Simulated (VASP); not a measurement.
A run of VASP 6.6.1:

Contents of INCAR:

```
  ALGO = Fast
  EDIFF = 1E-7
  ENCUT = 520
  GGA = PE
  ISIF = 2
  ISMEAR = -1
  LASPH = T
  LCHARG = F
  LREAL = F
  LWAVE = F
  NBANDS = 28
  NELM = 100
  PREC = Accurate
  SIGMA = 0.05
```

Contents of KPOINTS:

```
k-points
0
Gamma
  11 11 11
```

Contents of POSCAR:

```
Ge2Mo
1.0
   -1.6600964644      1.6600964644      4.0931896642
    1.6600964644     -1.6600964644      4.0931896642
    1.6600964644      1.6600964644     -4.0931896642
Mo Ge
1 2
Direct
    0.0000000000      0.0000000000      0.0000000000
    0.3383257100      0.3383257100      0.0000000000
    0.6616742900      0.6616742900      0.0000000000
```

Potentials or basis: VASP PAW PBE potentials, release 64 (Mo_sv, Ge_d).

Command:

```sh
$ cat potpaw_PBE.64/Mo_sv/POTCAR potpaw_PBE.64/Ge_d/POTCAR > POTCAR
$ mpirun -np 1 vasp_std > vasp.out
```

Hardware: 1 thread of AMD EPYC 7R43 64-Core Processor (Zen 3) (shared host).

Problem. How long does it take, and how much memory?

Solution. It took 7.2 min on 1 thread of AMD EPYC 7R43 64-Core Processor (Zen 3), on a shared host, peak memory 0.28 GiB. Counts: scf iterations 15, k points 126.
